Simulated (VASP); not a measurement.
Crystal: CsH.

```
CELL_PARAMETERS angstrom
0.00000 3.18800 3.18800
3.18800 0.00000 3.18800
3.18800 3.18800 0.00000
ATOMIC_POSITIONS crystal
Cs 0.00000 0.00000 0.00000
H 0.50000 0.50000 0.50000
```

| Item | Value |
| --- | --- |
| Program | VASP 6.6.1 |
| Task | single point |
| Functional | PBEsol |
| Potentials or basis | VASP PAW PBE potentials, release 64 (Cs_sv, H) |
| Cutoff | 520 eV |
| k mesh | 7 × 7 × 7 |
| Occupations | fermi-dirac, width 0.05 eV |
| Spin | no spin polarisation |

On this cell: pressure -0.5 GPa; largest force zero by symmetry; band gap on the k mesh 2.39 eV, direct.

The same run follows on a disturbed copy (atoms moved at random, drawn with an rms of 0.05 Å):

```
Cs H
1.0
     0.00000    3.18800    3.18800
     3.18800    0.00000    3.18800
     3.18800    3.18800    0.00000
Cs H
1 1
Direct
  0.00209 0.00962 0.00221
  0.50240 0.49244 0.50701
```

What changes?

The energy moves by +0.6 meV/atom; pressure -0.5 GPa; largest force 0.033 eV/Å; band gap on the k mesh 2.39 eV, direct.

Forces in eV/Å, atoms in the order of the input:
```
Cs  -0.019  0.008 -0.026
H    0.019 -0.008  0.026
```

Caveats: the PAW data sets were made with another functional, which shifts forces and pressure a little; spin-orbit coupling is left out, which moves the levels of the heavy elements; an odd mesh through Γ misses points on the zone boundary, where band edges often lie.

Timing: of two timed runs behind this (PBEsol single point; inputs of 2 atoms), the shorter needed 28 s of wall time and the longer 2.3 min, on one MPI rank of Intel Xeon Platinum 8375C (Ice Lake). Launch command: `mpirun -np 1 vasp_std > vasp.out`. The hosts were shared with other jobs.
